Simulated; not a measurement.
## SiO2 (Cristobalite): band structure with PBE

The system is SiO2 (Cristobalite).

```
Si O
1.0
     4.98200    0.00000    0.00000
     0.00000    4.98200    0.00000
     0.00000    0.00000    6.96300
Si O
4 8
Direct
  0.79897 0.20103 0.75000
  0.70103 0.70103 0.50000
  0.20103 0.79897 0.25000
  0.29897 0.29897 0.00000
  0.10347 0.23989 0.82187
  0.26011 0.60347 0.07187
  0.89653 0.76011 0.32187
  0.73989 0.39653 0.57187
  0.60347 0.26011 0.92813
  0.76011 0.89653 0.67813
  0.39653 0.73989 0.42813
  0.23989 0.10347 0.17813
```

```
Program                             : unnamed code
Task                                : band structure
Functional                          : PBE
Potentials or basis                 : built-in PAW
Cutoff                              : 420 eV (not typed: the program's choice for these potentials)
k mesh                              : 5 × 5 × 3
Occupations                         : fermi-dirac, width 0.05 eV
Spin                                : no spin polarisation
Path                                : [["G", "X", "M", "G", "Z", "R", "A", "Z"], ["X", "R"], ["M", "A"]]
Points for each segment of the path : 10
```

| Item | Value |
| --- | --- |
| Pressure | 6.3 GPa |
| Largest force | 0.409 eV/Å |
| Band gap on the k mesh | 5.76 eV, direct |
| Band gap along the path | 5.76 eV, direct |

Forces on the atoms (eV/Å):
```
Si   0.100 -0.100  0.000
Si  -0.100 -0.100  0.000
Si  -0.100  0.100  0.000
Si   0.100  0.100  0.000
O    0.094 -0.079 -0.390
O    0.079  0.094 -0.390
O   -0.094  0.079 -0.390
O   -0.079 -0.094 -0.390
O    0.094  0.079  0.390
O    0.079 -0.094  0.390
O   -0.094 -0.079  0.390
O   -0.079  0.094  0.390
```

Stress tensor (GPa, compression positive):
```
6.08 0.00 0.00
0.00 6.08 0.00
0.00 0.00 6.72
```

Levels at the corners of the path, in eV from the valence-band top:
| point | band 28 | band 29 | band 30 | band 31 | band 32 | band 33 | band 34 | band 35 | band 36 | band 37 |
| --- | --- | --- | --- | --- | --- | --- | --- | --- | --- | --- |
| Γ | -1.20 | -0.66 | -0.27 | -0.27 | 0.00 | 5.76 | 8.88 | 8.88 | 9.29 | 9.29 |
| X | -1.02 | -0.65 | -0.65 | -0.47 | -0.47 | 7.80 | 7.80 | 9.33 | 9.33 | 9.83 |
| M | -1.33 | -0.60 | -0.60 | -0.55 | -0.55 | 8.78 | 8.78 | 8.91 | 8.91 | 9.92 |
| Γ | -1.20 | -0.66 | -0.27 | -0.27 | 0.00 | 5.76 | 8.88 | 8.88 | 9.29 | 9.29 |
| Z | -0.79 | -0.51 | -0.51 | -0.39 | -0.39 | 7.00 | 7.00 | 9.52 | 9.52 | 9.70 |
| R | -0.99 | -0.94 | -0.94 | -0.17 | -0.17 | 8.14 | 8.14 | 8.97 | 8.97 | 9.34 |
| A | -1.35 | -0.63 | -0.63 | -0.63 | -0.63 | 9.29 | 9.29 | 9.29 | 9.29 | 9.88 |
| Z | -0.79 | -0.51 | -0.51 | -0.39 | -0.39 | 7.00 | 7.00 | 9.52 | 9.52 | 9.70 |
| X | -1.02 | -0.65 | -0.65 | -0.47 | -0.47 | 7.80 | 7.80 | 9.33 | 9.33 | 9.83 |
| R | -0.99 | -0.94 | -0.94 | -0.17 | -0.17 | 8.14 | 8.14 | 8.97 | 8.97 | 9.34 |
| M | -1.33 | -0.60 | -0.60 | -0.55 | -0.55 | 8.78 | 8.78 | 8.91 | 8.91 | 9.92 |
| A | -1.35 | -0.63 | -0.63 | -0.63 | -0.63 | 9.29 | 9.29 | 9.29 | 9.29 | 9.88 |

Run time: 25 s on 4 threads of Arm Neoverse V1, on a shared host, peak memory 0.86 GiB.

Caveat: the pressure holds a Pulay correction of +0.5 GPa for the finite cutoff; the cell was measured hot, at 340 K.
